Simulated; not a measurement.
**MoW: the effect of functional**

Crystal: MoW.

```
CELL_PARAMETERS angstrom
1.58974 -2.24910 0.00000
1.58974 2.24910 0.00000
0.00000 0.00000 4.51631
ATOMIC_POSITIONS crystal
W 0.50000 0.50000 0.50000
Mo 0.00000 0.00000 0.00000
```

The cell comes from a database or a generator and needn't be the stable form of this composition.

The cell isn't the ideal one: volume scaled by 1.02.

Alike in all runs:

```yaml
Program: an electronic-structure code
Task: single point
Potentials_or_basis: built-in PAW
k_mesh: 10 × 10 × 6
Occupations: fermi-dirac, width 0.05 eV
Spin: no spin polarisation
```

```csv
functional,cutoff,pressure (GPa)
LDA,420 eV (not typed: the program's choice for these potentials),-15.9
PBEsol,420 eV (not typed: the program's choice for these potentials),-10.9
r2SCAN,500 eV (not typed: the program's choice for these potentials),?
```

Task: What does the run with functional r2SCAN give?

Result: Pressure -6.3 GPa.

Caveats: the PAW data sets come from PBE, with cores solved anew for the run's functional, which leaves a small shift of forces and pressure.

Wall times with 2 atoms in the input: PBEsol single point, 3.2 s; LDA single point, 4.3 s; r2SCAN single point, 6.2 s. They ran on one thread of Intel Xeon at 2.3 GHz. This isn't a like-for-like benchmark. The hosts were shared with other jobs. The program was a development build.
